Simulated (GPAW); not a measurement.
# ScF3 (Pm-3m) in GPAW: further runs

Aim: see how the results for ScF3 move with the level of theory and the settings. Levels: RPBE+D4, revPBE+D3(BJ). Tasks: relaxation of cell and atoms.

Everything below comes from runs of GPAW 26.7.0. Logs are shortened: lines on timing, memory, paths and dates and some standing lists are left out, and cuts for length are marked. The log counts tension as positive stress, the text compression.

**1. The structure**

It takes space group Pm-3m (No. 221, cubic). Conventional cell: a = 4.012 Å, b = 4.012 Å, c = 4.012 Å, α = 90.00°, β = 90.00°, γ = 90.00°. Around Sc (site symmetry m-3m) lie 6 F at 2.01 Å. F (site symmetry 4/mmm) is surrounded by 2 Sc at 2.01 Å.

**2. Relaxation of cell and atoms, RPBE+D4**

Input file run.py:

```python
from ase import Atoms
from ase.calculators.mixing import SumCalculator
from ase.filters import FrechetCellFilter
from ase.io import write
from ase.optimize import FIRE
from dftd4.ase import DFTD4
from gpaw import GPAW, PW

atoms = Atoms(['Sc', 'F', 'F', 'F'],
              cell=[[4.01245, 0.0, 0.0],
                    [0.0, 4.01245, 0.0],
                    [0.0, 0.0, 4.01245]],
              scaled_positions=[[0.0, 0.0, 0.0],
                                [0.0, 0.0, 0.5],
                                [0.0, 0.5, 0.0],
                                [0.5, 0.0, 0.0]],
              pbc=True)

calc = GPAW(mode=PW(800),
            xc='RPBE',
            kpts={'size': (7, 7, 7), 'gamma': True},
            occupations={'name': 'fermi-dirac', 'width': 0.05},
            nbands=30,
            convergence={'density': 1e-05, 'forces': 0.0001},
            maxiter=150,
            txt='gpaw.txt')
atoms.calc = SumCalculator([calc, DFTD4(method='rpbe')])
opt = FIRE(FrechetCellFilter(atoms), trajectory='relax.traj', logfile='-')
done = opt.run(fmax=0.02, steps=100)
calc.write('gs.gpw')
write('result.traj', atoms)
print('Converged:', done)
print('Cell:', atoms.cell.cellpar().round(4))
print('Volume:', round(atoms.get_volume(), 4))
print(atoms.get_scaled_positions().round(5))
```

Potentials or basis: the program's PAW data sets (release 1.2.1) made for this functional, pw.

Command:

```
> OMP_NUM_THREADS=1 python run.py
```

gpaw.txt:

```text
__  _  _
 | _ |_)|_||  |
 |__||  | ||/\| - 26.7.0

Input parameters:
  mode=PW(ecut=800.0),
  convergence={'density': 1e-05, 'forces': 0.0001},
  kpts=MonkhorstPack(size=(7, 7, 7), gamma=True),
  maxiter=150,
  nbands=30,
  occupations=Occupations(name='fermi-dirac', width=0.05),
  xc=XC(name='RPBE')

Diagonalizing LCAO Hamiltonian
Converting LCAO to pw mode
   .---------.
  /|         |
 * |         |
 | |         |
 | |         |
 F .---------.
 |F         /
 Sc---F----*

Atoms  # Å, Bohr magnetons
|   | symbol |        x |        y |        z |    initial magnetic moments |
|---|--------|----------|----------|----------|-----------------------------|
| 0 |     Sc | 0.000000 | 0.000000 | 0.000000 | ( 0.0000,  0.0000,  0.0000) |
| 1 |      F | 0.000000 | 0.000000 | 2.006225 | ( 0.0000,  0.0000,  0.0000) |
| 2 |      F | 0.000000 | 2.006225 | 0.000000 | ( 0.0000,  0.0000,  0.0000) |
| 3 |      F | 2.006225 | 0.000000 | 0.000000 | ( 0.0000,  0.0000,  0.0000) |

Unit cell  # Å
| periodic |        x |        y |        z |  lengths |    angles |
|----------|----------|----------|----------|----------|-----------|
|      yes | 4.012450 | 0.000000 | 0.000000 | 4.012450 | 90.000000 |
|      yes | 0.000000 | 4.012450 | 0.000000 | 4.012450 | 90.000000 |
|      yes | 0.000000 | 0.000000 | 4.012450 | 4.012450 | 90.000000 |

Number of symmetries: 48
Symmetry operations  # r_c * U_cc + t_c -> r_c
|    | kind |            matrix            |
|----|------|------------------------------|
|  0 |  E   |  1, 0, 0,  0, 1, 0,  0, 0, 1 |
|  1 |  σ   |  1, 0, 0,  0, 1, 0,  0, 0,-1 |
|  2 |  σ   |  1, 0, 0,  0, 0, 1,  0, 1, 0 |
|  3 |  C4  |  1, 0, 0,  0, 0, 1,  0,-1, 0 |
|  4 |  C4  |  1, 0, 0,  0, 0,-1,  0, 1, 0 |
|  5 |  σ   |  1, 0, 0,  0, 0,-1,  0,-1, 0 |
|  6 |  σ   |  1, 0, 0,  0,-1, 0,  0, 0, 1 |
|  7 |  C2  |  1, 0, 0,  0,-1, 0,  0, 0,-1 |
|  8 |  σ   |  0, 1, 0,  1, 0, 0,  0, 0, 1 |
|  9 |  C2  |  0, 1, 0,  1, 0, 0,  0, 0,-1 |
| 10 |  C3  |  0, 1, 0,  0, 0, 1,  1, 0, 0 |
| 11 |  S6  |  0, 1, 0,  0, 0, 1, -1, 0, 0 |
| 12 |  S6  |  0, 1, 0,  0, 0,-1,  1, 0, 0 |
| 13 |  C3  |  0, 1, 0,  0, 0,-1, -1, 0, 0 |
[... 253 lines left out ...]
Atoms  # Å, Bohr magnetons
|   | symbol |         x |         y |         z |    initial magnetic moments |
|---|--------|-----------|-----------|-----------|-----------------------------|
| 0 |     Sc |  0.000000 | -0.000000 | -0.000000 | ( 0.0000,  0.0000,  0.0000) |
| 1 |      F | -0.000000 | -0.000000 |  2.007812 | ( 0.0000,  0.0000,  0.0000) |
| 2 |      F | -0.000000 |  2.007812 |  0.000000 | ( 0.0000,  0.0000,  0.0000) |
| 3 |      F |  2.007812 | -0.000000 |  0.000000 | ( 0.0000,  0.0000,  0.0000) |

Unit cell  # Å
| periodic |        x |         y |         z |  lengths |    angles |
|----------|----------|-----------|-----------|----------|-----------|
|      yes | 4.015623 |  0.000000 |  0.000000 | 4.015623 | 90.000000 |
|      yes | 0.000000 |  4.015623 | -0.000000 | 4.015623 | 90.000000 |
|      yes | 0.000000 | -0.000000 |  4.015623 | 4.015623 | 90.000000 |

Number of symmetries: 48
Symmetry operations  # r_c * U_cc + t_c -> r_c
|    | kind |            matrix            |
|----|------|------------------------------|
|  0 |  E   |  1, 0, 0,  0, 1, 0,  0, 0, 1 |
|  1 |  σ   |  1, 0, 0,  0, 1, 0,  0, 0,-1 |
|  2 |  σ   |  1, 0, 0,  0, 0, 1,  0, 1, 0 |
|  3 |  C4  |  1, 0, 0,  0, 0, 1,  0,-1, 0 |
|  4 |  C4  |  1, 0, 0,  0, 0,-1,  0, 1, 0 |
|  5 |  σ   |  1, 0, 0,  0, 0,-1,  0,-1, 0 |
|  6 |  σ   |  1, 0, 0,  0,-1, 0,  0, 0, 1 |
|  7 |  C2  |  1, 0, 0,  0,-1, 0,  0, 0,-1 |
|  8 |  σ   |  0, 1, 0,  1, 0, 0,  0, 0, 1 |
|  9 |  C2  |  0, 1, 0,  1, 0, 0,  0, 0,-1 |
| 10 |  C3  |  0, 1, 0,  0, 0, 1,  1, 0, 0 |
| 11 |  S6  |  0, 1, 0,  0, 0, 1, -1, 0, 0 |
| 12 |  S6  |  0, 1, 0,  0, 0,-1,  1, 0, 0 |
| 13 |  C3  |  0, 1, 0,  0, 0,-1, -1, 0, 0 |
[... 229 lines left out ...]
Stress tensor  # eV/Ang^3
|         x |         y |         z |
|-----------|-----------|-----------|
| -0.032625 |  0.000000 |  0.000000 |
|  0.000000 | -0.032625 |  0.000000 |
|  0.000000 |  0.000000 | -0.032625 |

Forces  # eV/Ang
|        x |        y |       z |
|----------|----------|---------|
|  0.00000 |  0.00000 | 0.00000 |  # Sc   0
| -0.00000 |  0.00000 | 0.00000 |  # F    1
|  0.00000 | -0.00000 | 0.00000 |  # F    2
|  0.00000 | -0.00000 | 0.00000 |  # F    3

Interpolating wave functions to new cell

       F
         F
       Sc   F
[... 284 lines left out ...]
Atoms  # Å, Bohr magnetons
|   | symbol |         x |         y |         z |    initial magnetic moments |
|---|--------|-----------|-----------|-----------|-----------------------------|
| 0 |     Sc |  0.000000 |  0.000000 | -0.000000 | ( 0.0000,  0.0000,  0.0000) |
| 1 |      F |  0.000000 |  0.000000 |  2.015157 | ( 0.0000,  0.0000,  0.0000) |
| 2 |      F | -0.000000 |  2.015157 | -0.000000 | ( 0.0000,  0.0000,  0.0000) |
| 3 |      F |  2.015157 | -0.000000 |  0.000000 | ( 0.0000,  0.0000,  0.0000) |

Unit cell  # Å
| periodic |         x |        y |         z |  lengths |    angles |
|----------|-----------|----------|-----------|----------|-----------|
|      yes |  4.030313 | 0.000000 | -0.000000 | 4.030313 | 90.000000 |
|      yes |  0.000000 | 4.030313 | -0.000000 | 4.030313 | 90.000000 |
|      yes | -0.000000 | 0.000000 |  4.030313 | 4.030313 | 90.000000 |

Number of symmetries: 48
Symmetry operations  # r_c * U_cc + t_c -> r_c
|    | kind |            matrix            |
|----|------|------------------------------|
|  0 |  E   |  1, 0, 0,  0, 1, 0,  0, 0, 1 |
|  1 |  σ   |  1, 0, 0,  0, 1, 0,  0, 0,-1 |
|  2 |  σ   |  1, 0, 0,  0, 0, 1,  0, 1, 0 |
|  3 |  C4  |  1, 0, 0,  0, 0, 1,  0,-1, 0 |
|  4 |  C4  |  1, 0, 0,  0, 0,-1,  0, 1, 0 |
|  5 |  σ   |  1, 0, 0,  0, 0,-1,  0,-1, 0 |
|  6 |  σ   |  1, 0, 0,  0,-1, 0,  0, 0, 1 |
|  7 |  C2  |  1, 0, 0,  0,-1, 0,  0, 0,-1 |
|  8 |  σ   |  0, 1, 0,  1, 0, 0,  0, 0, 1 |
|  9 |  C2  |  0, 1, 0,  1, 0, 0,  0, 0,-1 |
| 10 |  C3  |  0, 1, 0,  0, 0, 1,  1, 0, 0 |
| 11 |  S6  |  0, 1, 0,  0, 0, 1, -1, 0, 0 |
| 12 |  S6  |  0, 1, 0,  0, 0,-1,  1, 0, 0 |
| 13 |  C3  |  0, 1, 0,  0, 0,-1, -1, 0, 0 |
[... 795 lines left out ...]
Stress tensor  # eV/Ang^3
|         x |         y |         z |
|-----------|-----------|-----------|
| -0.014944 | -0.000000 | -0.000000 |
| -0.000000 | -0.014944 | -0.000000 |
| -0.000000 | -0.000000 | -0.014944 |

Forces  # eV/Ang
|        x |       y |        z |
|----------|---------|----------|
|  0.00000 | 0.00000 |  0.00000 |  # Sc   0
|  0.00000 | 0.00000 |  0.00000 |  # F    1
| -0.00000 | 0.00000 |  0.00000 |  # F    2
| -0.00000 | 0.00000 | -0.00000 |  # F    3

Interpolating wave functions to new cell

       F
         F
       Sc   F
[... 829 lines left out ...]
Stress tensor  # eV/Ang^3
|         x |         y |         z |
|-----------|-----------|-----------|
| -0.009933 |  0.000000 | -0.000000 |
|  0.000000 | -0.009933 | -0.000000 |
| -0.000000 | -0.000000 | -0.009933 |

Forces  # eV/Ang
|        x |        y |       z |
|----------|----------|---------|
|  0.00000 |  0.00000 | 0.00000 |  # Sc   0
|  0.00000 |  0.00000 | 0.00000 |  # F    1
|  0.00000 | -0.00000 | 0.00000 |  # F    2
| -0.00000 | -0.00000 | 0.00000 |  # F    3

Interpolating wave functions to new cell

       F
         F
       Sc   F
[... 829 lines left out ...]
Stress tensor  # eV/Ang^3
|         x |         y |         z |
|-----------|-----------|-----------|
| -0.010731 | -0.000000 |  0.000000 |
| -0.000000 | -0.010731 | -0.000000 |
|  0.000000 | -0.000000 | -0.010731 |

Forces  # eV/Ang
|       x |        y |        z |
|---------|----------|----------|
| 0.00000 | -0.00000 | -0.00000 |  # Sc   0
| 0.00000 |  0.00000 | -0.00000 |  # F    1
| 0.00000 |  0.00000 | -0.00000 |  # F    2
| 0.00000 | -0.00000 |  0.00000 |  # F    3

Interpolating wave functions to new cell

       F
         F
       Sc   F
[... 1112 lines left out ...]
Stress tensor  # eV/Ang^3
|         x |         y |         z |
|-----------|-----------|-----------|
| -0.012660 |  0.000000 |  0.000000 |
|  0.000000 | -0.012660 | -0.000000 |
|  0.000000 | -0.000000 | -0.012660 |

Forces  # eV/Ang
|       x |        y |       z |
|---------|----------|---------|
| 0.00000 | -0.00000 | 0.00000 |  # Sc   0
| 0.00000 |  0.00000 | 0.00000 |  # F    1
| 0.00000 |  0.00000 | 0.00000 |  # F    2
| 0.00000 |  0.00000 | 0.00000 |  # F    3

# Writing to gs.gpw (mode='')
```

Run time: 6.5 min. Hardware: 1 thread of Arm Neoverse V2, shared host; peak memory 0.38 GiB.

Results:

| Item | Value |
| --- | --- |
| Free energy | -25.7878 eV |
| Relaxed volume | 16.70 Å³/atom |
| Relaxed cell | a = 4.057 Å, b = 4.057 Å, c = 4.057 Å, α = 90.00°, β = 90.00°, γ = 90.00° |
| Space group after relaxing (to 0.05 Å) | Pm-3m (No. 221) |
| Energy gained by relaxing | 10.0 meV/atom |
| Ionic steps | 16 |
| Pressure after relaxing | -0.2 GPa |
| Band gap on the k mesh | 6.23 eV, indirect (least direct gap 6.72 eV) |
| Dispersion energy per atom | -0.205 eV |

Step by step:
```tsv
step	energy change (eV)	largest force (eV/Å)	pressure (GPa)	volume (Å³)
1	0.0000	0.0000	3.14	64.60
2	-0.0044	0.0000	2.89	64.75
3	-0.0120	0.0000	2.41	65.05
4	-0.0212	0.0000	1.76	65.47
5	-0.0301	0.0000	1.00	65.98
6	-0.0372	0.0000	0.19	66.54
7	-0.0417	0.0000	-0.60	67.12
8	-0.0416	0.0000	-0.59	67.11
9	-0.0417	0.0000	-0.57	67.10
10	-0.0417	0.0000	-0.54	67.07
11	-0.0416	0.0000	-0.50	67.04
12	-0.0411	0.0000	-0.45	67.01
13	-0.0407	0.0000	-0.39	66.96
14	-0.0404	0.0000	-0.33	66.92
15	-0.0403	0.0000	-0.25	66.86
16	-0.0398	0.0000	-0.15	66.79
```

Final structure:
```xyz
4
Lattice="4.0573 0.0000 0.0000 0.0000 4.0573 0.0000 0.0000 0.0000 4.0573" Properties=species:S:1:pos:R:3 pbc="T T T"
Sc    0.0000    0.0000    0.0000
F     0.0000    0.0000    2.0286
F     0.0000    2.0286    0.0000
F     2.0286    0.0000    0.0000
```

Caveat: the real-space grid changes only in steps as the cell moves; an odd mesh through Γ misses points on the zone boundary, where band edges often lie.

**3. Relaxation of cell and atoms, revPBE+D3(BJ)**

Changes to run.py since step 2:

```diff
@@ -4,4 +4,4 @@
 from ase.io import write
-from ase.optimize import FIRE
-from dftd4.ase import DFTD4
+from ase.optimize import LBFGS
+from dftd3.ase import DFTD3
 from gpaw import GPAW, PW
@@ -19,3 +19,3 @@
 calc = GPAW(mode=PW(800),
-            xc='RPBE',
+            xc='revPBE',
             kpts={'size': (7, 7, 7), 'gamma': True},
@@ -26,5 +26,5 @@
             txt='gpaw.txt')
-atoms.calc = SumCalculator([calc, DFTD4(method='rpbe')])
-opt = FIRE(FrechetCellFilter(atoms), trajectory='relax.traj', logfile='-')
-done = opt.run(fmax=0.02, steps=100)
+atoms.calc = SumCalculator([calc, DFTD3(method='revpbe', damping='d3bj')])
+opt = LBFGS(FrechetCellFilter(atoms), trajectory='relax.traj', logfile='-')
+done = opt.run(fmax=0.02, steps=60)
 calc.write('gs.gpw')
```

Potentials or basis: the program's PAW data sets (release 1.2.1) made for this functional, pw.

Command:

```
> OMP_NUM_THREADS=1 python run.py
```

Wall time 82 s (1 thread of Arm Neoverse V2, shared host); peak memory 0.26 GiB.

It converged, with:

```
Free energy                            : -25.6932 eV
Relaxed volume                         : 16.59 Å³/atom
Relaxed cell                           : a = 4.049 Å, b = 4.049 Å, c = 4.049 Å, α = 90.00°, β = 90.00°, γ = 90.00°
Space group after relaxing (to 0.05 Å) : Pm-3m (No. 221)
Energy gained by relaxing              : 7.8 meV/atom
Ionic steps                            : 3
Pressure after relaxing                : 0.1 GPa
Band gap on the k mesh                 : 6.26 eV, indirect (least direct gap 6.74 eV)
Dispersion energy per atom             : -0.176 eV
```

The path:
```tsv
step	energy change (eV)	largest force (eV/Å)	pressure (GPa)	volume (Å³)
1	0.0000	0.0000	2.76	64.60
2	-0.0049	0.0000	2.44	64.79
3	-0.0312	0.0000	0.08	66.37
```

Final structure:
```
Sc F
1.0
     4.04871    0.00000    0.00000
     0.00000    4.04871    0.00000
     0.00000    0.00000    4.04871
Sc F
1 3
Cartesian
  0.0000 0.0000 0.0000
  0.0000 0.0000 2.0244
  0.0000 2.0244 0.0000
  2.0244 0.0000 0.0000
```

Levels at points of the mesh, in eV from the valence-band top:
| k point | band 14 | band 15 | band 16 | band 17 | band 18 | band 19 |
| --- | --- | --- | --- | --- | --- | --- |
| (0.00, 0.00, 0.00) | -0.48 | -0.48 | -0.48 | 6.26 | 6.26 | 6.26 |

Caveat: the real-space grid changes only in steps as the cell moves; an odd mesh through Γ misses points on the zone boundary, where band edges often lie.
